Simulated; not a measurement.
## What a change of settings does to a run on GaIr

The geometry is COD entry 1523837, unchecked; take it as a test cell.

First run: DFT, LDA, all-electron LAPW, scalar-relativistic.

Command: `dft run input.yaml --threads 1 --pin off --max-ram 2048MiB --backend cpu --events-out ev --progress --plain --runs-dir out` The run took 15 s on 1 thread of AMD EPYC 9R45 96-Core Processor (Zen 5) (shared host), peak memory 0.61 GiB.

```yaml
crystal:
  lattice:
    - [3.004, 0.0, 0.0]
    - [0.0, 3.004, 0.0]
    - [0.0, 0.0, 3.004]
  atoms:
    - { symbol: Ga, position: [0.0, 0.0, 0.0] }
    - { symbol: Ir, position: [0.5, 0.5, 0.5] }
kpoints:
  mp_grid: { grid: [12, 12, 12] }
  band_path:
    path:
      - [0.0, 0.0, 0.0]
      - [0.0, 0.5, 0.0]
      - [0.5, 0.5, 0.0]
      - [0.0, 0.0, 0.0]
      - [0.5, 0.5, 0.5]
      - [0.0, 0.5, 0.0]
      - [0.5, 0.5, 0.5]
      - [0.5, 0.5, 0.0]
    npoints: 5
scf:
  occupations: { method: fermi_dirac, width: 0.05 }
hamiltonian:
  xc: lda
  pseudopotentials: { kind: all_electron, lapw: { basis_error: 0.00025 } }
output:
  forces: true
  stress: true
  eigenvalues: true
```

Result: converged; pressure -1.39 GPa; no gap on the k mesh; 10 SCF iterations.

No spin–orbit coupling, which matters for the heavy atoms here.

The input is then changed:

```diff
@@ -8,5 +8,5 @@
     - { symbol: Ir, position: [0.5, 0.5, 0.5] }
 kpoints:
-  mp_grid: { grid: [12, 12, 12] }
+  mp_grid: { grid: [10, 10, 10] }
   band_path:
     path:
@@ -21,5 +21,6 @@
     npoints: 5
 scf:
-  occupations: { method: fermi_dirac, width: 0.05 }
+  occupations: { method: methfessel_paxton, width: 0.3 }
+  algorithm: density_mixing
 hamiltonian:
   xc: lda
```

**Question.** Predict the outcome of the changed run.

**Answer.** It converged; energy at zero smearing +1.0 meV/atom from the first run; pressure -1.60 GPa; no gap on the k mesh; 10 SCF iterations.

The results part of its log:

```
SCF 1 converged in 10 iterations: F = -537578.960763 eV  dr2 = 2.96e-8
NSCF: frozen V_eff on 36 k-points
SCF converged after 10 iterations
Stability not checked: this state was not tested for a lower state beside it, because cold or Methfessel-Paxton smearing, or corrected tetrahedra, fill the levels in a way that the test cannot read (fill_not_monotonic; see scf.lower_state_search)
Free energy (F): -537578.960763 eV
Harris-Foulkes:  -537578.960763 eV  (|F-HF|=1.66e-8)
Internal energy: -537578.963351 eV  (E = F + TS)
E sigma→0 (E₀):  -537578.961410 eV
Entropy (-TS):   0.002588 eV (1.294 meV/atom)
Fermi energy:    25.452517 eV
--- Per-component energies (eV) ---
  E_band       = -6404.580612
  E_kinetic    = 602209.407350
  E_xc         = -11186.888879
  E_electrostatic = -1128601.481822  (all electrons and nuclei)
  E_smearing   = 0.002588  (= −TS)
  E_closure    = 0.000000  (closes the sum)
  E_atoms      = -537563.852093  (free atoms, spherical and without spin; not in F)
  Σ components = -537578.960763   (vs F -537578.960763, Δ=0.00e0)
  Basis errors (estimates in eV, not in F): energy 6.6e-5 per atom: plane waves 5.6e-5 (2.9e-5 summed), levels above the bands 0.0e0, relativity 6.1e-9, radial functions 1.0e-5, core shells 6.9e-9; eigenvalues (radial functions only) 5.7e-7; not estimated: angular momenta, meshes, grids; target (lapw.basis_error) 2.5e-4; muffin-tin radii Ga 1.270 Å, Ir 1.332 Å
--- Forces (eV/Å), atoms counted from 1 ---
  atom   1  Ga    -0.00000000     0.00000000    -0.00000000
  atom   2  Ir    -0.00000000     0.00000000     0.00000000
  max |Σ_I F_I| component: 9.27e-30 eV/Å
--- Stress (GPa, compression-positive) ---
       -1.598149      -0.000000       0.000000
       -0.000000      -1.598149       0.000000
        0.000000       0.000000      -1.598149
  P = ⅓ Tr σ = -1.5981 GPa (-15.981 kbar)
--- Band table (eV; the first three rows and the last of 56) ---
  k-point 0: bands = ["-464.3530", "-464.3530", "-464.3530", "-259.4643", "-259.4643", "-259.4202", "-259.4202", "-259.4202", "-117.9587", "-69.1857", "-69.1857", "-69.1857", "-67.2073", "-31.5976", "-31.5976", "-31.5976", "-31.5734", "-31.5734", "-31.5734", "-31.5421", "-24.0005", "-24.0005", "-24.0005", "9.6983", "9.6983", "9.9623", "9.9623", "9.9623", "12.3679", "20.1577", "20.1577", "23.9521", "23.9521", "23.9521", "29.1840", "29.1840", "29.1840", "34.7114", "38.0933", "38.0933", "43.2183"]
  k-point 1: bands = ["-464.3530", "-464.3530", "-464.3530", "-259.4643", "-259.4643", "-259.4202", "-259.4202", "-259.4202", "-117.9587", "-69.1859", "-69.1857", "-69.1857", "-67.2068", "-31.5978", "-31.5976", "-31.5976", "-31.5735", "-31.5734", "-31.5734", "-31.5421", "-24.0153", "-23.9994", "-23.9994", "9.7049", "9.7226", "9.9575", "9.9575", "9.9654", "12.5709", "20.1867", "20.2088", "23.6303", "23.6303", "23.9564", "28.1627", "29.7043", "29.7043", "35.4495", "37.4729", "38.8046", "43.3224"]
  k-point 2: bands = ["-464.3530", "-464.3530", "-464.3530", "-259.4643", "-259.4643", "-259.4202", "-259.4202", "-259.4202", "-117.9587", "-69.1864", "-69.1857", "-69.1857", "-67.2054", "-31.5983", "-31.5975", "-31.5975", "-31.5735", "-31.5733", "-31.5733", "-31.5422", "-24.0540", "-23.9963", "-23.9963", "9.7224", "9.7854", "9.9450", "9.9450", "9.9735", "13.1678", "20.2009", "20.2648", "22.9576", "22.9576", "23.9678", "26.5136", "30.9776", "30.9776", "36.1141", "36.2564", "41.1546", "42.8802"]
  k-point 55: bands = ["-464.3530", "-464.3530", "-464.3530", "-259.4643", "-259.4643", "-259.4202", "-259.4202", "-259.4202", "-117.9585", "-69.1872", "-69.1872", "-69.1872", "-67.1916", "-31.5988", "-31.5988", "-31.5988", "-31.5726", "-31.5726", "-31.5726", "-31.5426", "-24.1214", "-24.1214", "-24.1214", "9.8091", "9.8091", "9.8091", "10.1272", "10.1272", "18.6317", "18.6317", "18.6317", "23.5713", "25.3362", "25.3362", "28.9551", "28.9551", "28.9551", "31.7661", "32.7479", "32.7479", "32.7479"]
```
